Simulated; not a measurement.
# HfC: a listed cell, distorted in several ways, part 2 of 2

How do energy, forces, pressure and gap of HfC change under further strains and shifts, swapped elements, distortions that keep the symmetry? Each case is one self-consistent run.

DFT PBE, scalar-relativistic, plane waves, PAW.

## 4. A distortion that keeps the symmetry

The change: strain xx, yy, zz, yz, xz, xy = +0.9, +0.9, -2.1, +0.0, +0.0, +0.0 %.

input.yaml reads:

```yaml
crystal:
  lattice:
    - [3.3744561373, 0.0, 0.0]
    - [-1.6872280686, 2.9223647389, 0.0]
    - [0.0, 0.0, 5.0957982273]
  atoms:
    - { symbol: Hf, position: [0.6666666667, 0.3333333333, 0.75] }
    - { symbol: Hf, position: [0.3333333333, 0.6666666667, 0.25] }
    - { symbol: C, position: [0.0, 0.0, 0.0] }
    - { symbol: C, position: [0.0, 0.0, 0.5] }
basis:
  ecutwfc: 420
kpoints:
  mp_grid: { grid: [15, 15, 8] }
hamiltonian:
  xc: pbe
scf:
  occupations: { method: gaussian, width: 0.1 }
output:
  forces: true
  stress: true
  eigenvalues: true
  write_density: true
  write_potential: true
  elf: true
  volumetric_format: npy
```

Launch:

```
$ dft run input.yaml --threads 1 --pin off --max-ram 1331MiB --backend cpu --events-out ev --progress --plain --runs-dir out
```

The program printed, shortened:

```text
Warning: RAYON_NUM_THREADS=1 ignored (pool sized by the plan → 1); use --threads N
[...]
Pseudopotentials: kind: paw
Pseudopotential: Hf, paw, valence charge 26, recommended cutoff 420 eV (normal), Hf.paw
Pseudopotential: C, paw, valence charge 4, recommended cutoff 420 eV (normal), C.paw
Functional definition: PBE
[...]
Crystal: 4 atoms, lattice volume = 50.252 Å³
Basis set: ecut = 420 eV, 965 PW (Γ), exchange–correlation on 48×48×72 points (8 copies of the dense FFT grid, shifted against one another)
Bands: 36, of which v1, the nominal top of the filled ones, is band 30 counted from 1 (29 counted from 0)
Symmetry: 24 space group operations
Space group: P63/mmc (ITA 194), of the structure as read, at distance tolerance 3.7e-5 Å
k-points: 135 of 1800
[...]
SCF iter   1: F=—  HF=-31947.463758 eV  |F-HF|=—  |Δ(HF+E_count)|=         —  Δρ=6.86e-3  dr2=1.28e-2  ethr=1.77e-3  ⟨swp⟩=3.8  Hψ=14909  notcnv=0
[...]
SCF iter   7: F=-31947.463021 eV  HF=-31947.463021 eV  |F-HF|=2.77e-8  |Δ(HF+E_count)|=   3.88e-8  Δρ=6.52e-6  dr2=2.37e-8  ethr=1.67e-10  ⟨swp⟩=12.1  Hψ=36589  notcnv=0
[...]
SCF converged after 7 iterations
Free energy (F): -31947.463021 eV
[...]
E sigma→0 (E₀):  -31947.461708 eV
Entropy (-TS):   -0.002626 eV (-0.657 meV/atom)
Fermi energy:    20.715940 eV
[...]
--- Forces (eV/Å), atoms counted from 1 ---
  atom   1  Hf     0.00000000     0.00000000    -0.00000000
  atom   2  Hf    -0.00000000    -0.00000000     0.00000000
  atom   3  C      0.00000000    -0.00000000     0.00000000
  atom   4  C      0.00000000     0.00000000    -0.00000000
[...]
--- Stress (GPa, compression-positive) ---
       -3.688706       0.000000      -0.000000
        0.000000      -3.688706       0.000000
       -0.000000       0.000000       5.546379
  P = ⅓ Tr σ = -0.6103 GPa (-6.103 kbar)
--- Band table (eV; the first three rows and the last of 135) ---
[...]
```

Run time: 9.3 s. Hardware: 1 thread of an x86-64 CPU, shared host; peak memory 0.52 GiB.

Density in a lattice plane of the grid's cell (edges 3.37 and 5.10 Å, at 0.000 of the third edge), which holds C.

Ten even steps from ' ' (0.19 e/Å³) to '@' (1.75 e/Å³):
```
%%%%##++::..          ..::++##%%
****==--..              ..--==**
--::::....    ......    ....::::
....        ..::::::..        ..
            ..::--::..          
....        ..::::::..        ..
--::::....    ......    ....::::
****==--..              ..--==**
%%%%##++::..          ..::++##%%
@@@@@@++--..          ..--++@@@@
%%%%##++::..          ..::++##%%
****==--..              ..--==**
--::::....    ......    ....::::
....        ..::::::..        ..
            ..::--::..          
....        ..::::::..        ..
--::::....    ......    ....::::
****==--..              ..--==**
%%%%##++::..          ..::++##%%
@@@@@@++--..          ..--++@@@@
```
Columns run along the first of these edges and rows up along the second, over one cell in 16 and 20 even steps from the bottom left corner. Atoms in the plane (fractional): C at (0.00, 0.00), C at (0.00, 0.50).

ELF in the same plane.

Ten even steps from ' ' (0.01) to '@' (0.81):
```
::==%%@@@@##==::..::==##@@@@%%==
**##@@@@##==::......::==##@@@@##
%%%%%%**==::..........::==**%%%%
++++++--::....::::::....::--++++
====--::....::------......::--==
++++++--::....::::::....::--++++
%%%%%%**==::..........::==**%%%%
**##@@@@##==::......::==##@@@@##
::==%%@@@@##==::..::==##@@@@%%==
  ..##@@@@%%++--::--++%%@@@@##..
::==%%@@@@##==::..::==##@@@@%%==
**##@@@@##==::......::==##@@@@##
%%%%%%**==::..........::==**%%%%
++++++--::....::::::....::--++++
====--::......------::....::--==
++++++--::....::::::....::--++++
%%%%%%**==::..........::==**%%%%
**##@@@@##==::......::==##@@@@##
::==%%@@@@##==::..::==##@@@@%%==
  ..##@@@@%%++--::--++%%@@@@##..
```
Columns run along the first of these edges and rows up along the second, over one cell in 16 and 20 even steps from the bottom left corner. Atoms in the plane (fractional): C at (0.00, 0.00), C at (0.00, 0.50).

Both are smooth fields of the valence electrons: close to the nuclei they are not physical.

Maxima of ELF outside the ion cores: 0.83 beside C, off the lines to its neighbours, 0.7 Å from C.

## 5. Substitution of an element, cell strained: C → Si, first probe

Against the listed cell: Si takes all sites of C, and lengths are scaled by 1.084 as a first guess of the size; strain xx, yy, zz, yz, xz, xy = +0.0, +0.0, +3.0, +0.0, +0.0, +0.0 %.

input.yaml reads:

```yaml
crystal:
  lattice:
    - [3.6219322403, 0.0, 0.0]
    - [-1.8109661201, 3.1366853309, 0.0]
    - [0.0, 0.0, 5.8061823934]
  atoms:
    - { symbol: Hf, position: [0.6666666667, 0.3333333333, 0.75] }
    - { symbol: Hf, position: [0.3333333333, 0.6666666667, 0.25] }
    - { symbol: Si, position: [0.0, 0.0, 0.0] }
    - { symbol: Si, position: [0.0, 0.0, 0.5] }
basis:
  ecutwfc: 420
kpoints:
  mp_grid: { grid: [6, 6, 4] }
hamiltonian:
  xc: pbe
scf:
  occupations: { method: gaussian, width: 0.1 }
output:
  forces: true
  stress: true
  eigenvalues: true
```

Launch:

```
$ dft run input.yaml --threads 1 --pin off --max-ram 1331MiB --backend cpu --events-out ev --progress --plain --runs-dir out
```

The program printed, shortened:

```text
[...]
SCF converged after 6 iterations
Free energy (F): -32715.775437 eV
[...]
E sigma→0 (E₀):  -32715.773985 eV
Entropy (-TS):   -0.002903 eV (-0.726 meV/atom)
Fermi energy:    17.723176 eV
[...]
--- Forces (eV/Å), atoms counted from 1 ---
  atom   1  Hf     0.00000000     0.00000000     0.00000000
  atom   2  Hf    -0.00000000    -0.00000000     0.00000000
  atom   3  Si     0.00000000     0.00000000     0.00000000
  atom   4  Si     0.00000000     0.00000000     0.00000000
[...]
--- Stress (GPa, compression-positive) ---
       29.673206      -0.000000      -0.000000
        0.000000      29.673206       0.000000
       -0.000000       0.000000      10.946357
  P = ⅓ Tr σ = 23.4309 GPa (234.309 kbar)
--- Band table (eV; the first three rows and the last of 21) ---
[...]
```

Run time: 1.6 s. Hardware: 1 thread of an x86-64 CPU, shared host; peak memory 0.41 GiB.

## 6. Substitution of an element, cell strained: C → Si

Changes to input.yaml since step 5:

```diff
@@ -13,3 +13,3 @@
 kpoints:
-  mp_grid: { grid: [6, 6, 4] }
+  mp_grid: { grid: [15, 15, 8] }
 hamiltonian:
@@ -22 +22,5 @@
   eigenvalues: true
+  write_density: true
+  write_potential: true
+  elf: true
+  volumetric_format: npy
```

Launch:

```
$ dft run input.yaml --threads 1 --pin off --max-ram 1331MiB --backend cpu --events-out ev --progress --plain --runs-dir out
```

The program printed, shortened:

```text
Warning: RAYON_NUM_THREADS=1 ignored (pool sized by the plan → 1); use --threads N
[...]
Pseudopotentials: kind: paw
Pseudopotential: Hf, paw, valence charge 26, recommended cutoff 420 eV (normal), Hf.paw
Pseudopotential: Si, paw, valence charge 4, recommended cutoff 420 eV (normal), Si.paw
Functional definition: PBE
[...]
Crystal: 4 atoms, lattice volume = 65.963 Å³
Basis set: ecut = 420 eV, 1279 PW (Γ), exchange–correlation on 50×50×80 points (8 copies of the dense FFT grid, shifted against one another)
Bands: 36, of which v1, the nominal top of the filled ones, is band 30 counted from 1 (29 counted from 0)
Symmetry: 24 space group operations
Space group: P63/mmc (ITA 194), of the structure as read, at distance tolerance 4.0e-5 Å
k-points: 135 of 1800
[...]
SCF iter   1: F=—  HF=-32715.777223 eV  |F-HF|=—  |Δ(HF+E_count)|=         —  Δρ=3.02e-3  dr2=6.54e-3  ethr=1.77e-3  ⟨swp⟩=5.3  Hψ=17347  notcnv=0
[...]
SCF iter   7: F=-32715.776977 eV  HF=-32715.776977 eV  |F-HF|=1.51e-8  |Δ(HF+E_count)|=   2.31e-8  Δρ=6.71e-6  dr2=3.57e-8  ethr=1.67e-10  ⟨swp⟩=12.0  Hψ=36432  notcnv=0
[...]
SCF converged after 7 iterations
Free energy (F): -32715.776977 eV
[...]
E sigma→0 (E₀):  -32715.775765 eV
Entropy (-TS):   -0.002425 eV (-0.606 meV/atom)
Fermi energy:    17.882789 eV
[...]
--- Forces (eV/Å), atoms counted from 1 ---
  atom   1  Hf     0.00000000     0.00000000     0.00000000
  atom   2  Hf    -0.00000000     0.00000000     0.00000000
  atom   3  Si     0.00000000     0.00000000     0.00000000
  atom   4  Si     0.00000000     0.00000000     0.00000000
[...]
--- Stress (GPa, compression-positive) ---
       30.065790       0.000000      -0.000000
       -0.000000      30.065790       0.000000
       -0.000000       0.000000      10.973784
  P = ⅓ Tr σ = 23.7018 GPa (237.018 kbar)
--- Band table (eV; the first three rows and the last of 135) ---
[...]
```

Wall time 13 s (1 thread of an x86-64 CPU, shared host); peak memory 0.56 GiB.

Density in a lattice plane of the grid's cell (edges 3.62 and 5.81 Å, at 0.000 of the third edge), which holds Si.

Ten even steps from ' ' (0.05 e/Å³) to '@' (0.47 e/Å³):
```
::--##@@##++------++##@@##--
**##@@%%**++==--==++**%%@@##
%%%%##**++++++++++++++**##%%
****++++==++##%%##++==++++**
++++++====++%%@@%%++====++++
****++++==++##%%##++==++++**
%%%%##**++++++++++++++**##%%
**##@@%%**++==--==++**%%@@##
::--##@@##++------++##@@##--
  ..**@@%%++------++%%@@**..
::--##@@##++------++##@@##--
**##@@%%**++==--==++**%%@@##
%%%%##**++++++++++++++**##%%
****++++==++##%%##++==++++**
++++++====++%%@@%%++====++++
****++++==++##%%##++==++++**
%%%%##**++++++++++++++**##%%
**##@@%%**++==--==++**%%@@##
::--##@@##++------++##@@##--
  ..**@@%%++------++%%@@**..
```
Columns run along the first of these edges and rows up along the second, over one cell in 14 and 20 even steps from the bottom left corner. Atoms in the plane (fractional): Si at (0.00, 0.00), Si at (0.00, 0.50).

ELF in the same plane.

Ten even steps from '0' (0.12) to '9' (0.79):
```
22599732379952
34797410147974
77774100014777
77641000001467
66530000000356
77641000001467
77774100014777
34797410147974
22599732379952
63499853589943
22599732379952
34797410147974
77774100014777
77641000001467
66530000000356
77641000001467
77774100014777
34797410147974
22599732379952
63499853589943
```
Columns run along the first of these edges and rows up along the second, over one cell in 14 and 20 even steps from the bottom left corner. Atoms in the plane (fractional): Si at (0.00, 0.00), Si at (0.00, 0.50).

Both are smooth fields of the valence electrons: close to the nuclei they are not physical.

Outside the cores ELF peaks at 0.80 beside Si, off the lines to its neighbours, 1.0 Å from Si.

## 7. Results

The summary covers parts 1 to 2.

```
step                                               case  energy (meV/atom)  pressure (GPa)  largest force (eV/Å)  gap on the mesh (eV)
                               listed cell, run earlier                  0            -0.8                  0.00                  0.00
   2               a distortion that keeps the symmetry              +51.2           -15.3                  0.00                  0.00
   3                     a distortion of lower symmetry             +51.2*            -9.9                  1.10                  0.00
   4               a distortion that keeps the symmetry               +8.8            -0.6                  0.00                  0.00
   6  substitution of an element, cell strained: C → Si                n/a            23.7                  0.00                  0.00
```

Energies are counted from the listed cell, with the smearing taken to zero; a star marks another k mesh, which can shift energies by itself, so starred rows don't rank against the others. Other atoms or functionals have another zero of energy (n/a). A gap of 0.00 means none on the mesh at this level.

The listed cell carries -0.8 GPa and forces up to 0.00 eV/Å at this level, so it is close to this functional's equilibrium. The comparable points lie above the listed cell. The costliest is step 2, at 51 meV/atom. Among the distorted cells of the listed formula and level the largest force, 1.10 eV/Å, comes in step 3, shared by 2 atoms. The distorted cells of the listed formula and level show no gap on the mesh. The runs treat Hf without spin-orbit coupling.
